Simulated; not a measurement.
## CuI: the effect of Hubbard term

Crystal: CuI.

```
I Cu
1.0
     4.31000    0.00000    0.00000
    -2.15500    3.73257    0.00000
     0.00000    0.00000    7.09000
I Cu
2 2
Direct
  0.66667 0.33333 0.88500
  0.33333 0.66667 0.38500
  0.66667 0.33333 0.50000
  0.33333 0.66667 0.00000
```

Measurements of this composition are mostly on another form, of space group No. 216.

Alike in all runs:

```yaml
Program: an electronic-structure code
Task: density of states
Functional: PBEsol
Potentials_or_basis: all-electron LAPW, scalar-relativistic
Cutoff: 263 eV (chosen from the basis error)
Basis_error_allowed: 0.002 eV/atom
k_mesh: 7 × 7 × 4
Occupations: fermi-dirac, width 0.05 eV
Spin: no spin polarisation
```

| Hubbard term | gap on the mesh (eV) | pressure (GPa) | largest force (eV/Å) |
| --- | --- | --- | --- |
| none | ? | ? | ? |
| Cu d U = 2 eV | 1.40 | -2.8 | 0.14 |
| Cu d U = 4 eV | 1.72 | -2.5 | 0.15 |
| Cu d U = 6 eV | 1.96 | -2.2 | 0.17 |
| Cu d U = 8 eV | 2.15 | -1.9 | 0.17 |

Question: What does the run with Hubbard term none give?

Answer: gap on the mesh 0.99 eV; pressure -3.2 GPa; largest force 0.13 eV/Å.

Worked out: A parabola through the other rows of the gap on the mesh, of slope 0.206 eV per eV there, extrapolates to 1.02 eV, against the run's 0.99. A straight line through the other rows of the pressure, of slope 0.15 GPa per eV, extrapolates to -3.1 GPa, against the run's -3.2. A straight line through the other rows of the largest force, of slope 0.0055 eV/Å per eV, extrapolates to 0.13 eV/Å, against the run's 0.13.

Caveats: spin-orbit coupling is left out, which moves the levels of the heavy elements; the density of states is complete only up to the lowest level of the last band computed; U is the effective U less J, on atomic orbitals that reach past the spheres (some runs).

A gap of «none» marks a metal or a gap under the smearing width.

Run times: 5 timed runs behind this (inputs of 4 atoms) needed 46 to 48 s of wall time each (median 47 s), on 2 threads of Arm Neoverse V1. Launch command: `dft run input.yaml --threads 2 --pin off --max-ram 8192MiB --backend cpu --events-out ev --progress --plain --runs-dir out`. The hosts were shared, and the program was a development build.
